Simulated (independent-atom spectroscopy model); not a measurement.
# PbCl₄: microprobe k-ratios

Material: PbCl₄, density 3.813 g/cm³ (from a cell in the Crystallography Open Database). k-ratios are calculated against notional pure-element standards by Monte Carlo with 8000 tracks; absorption is included, secondary fluorescence is not, and H to Be give no line.

Beam 25 keV at normal incidence, take-off angle 52.5°.

```
 line  mass share (%)  k-ratio  k / mass fraction  escaping fraction  mean depth (nm)
Pb Mα            59.4    0.587               0.99               0.73             1100
Cl Kα            40.6    0.266               0.65               0.52             1100
```

Run: 0.99 s of CPU time on 1 thread of Intel(R) Xeon(R) Processor @ 2.60GHz (shared host), peak memory 0.87 GiB. The time includes the standards where they had not yet been cached.
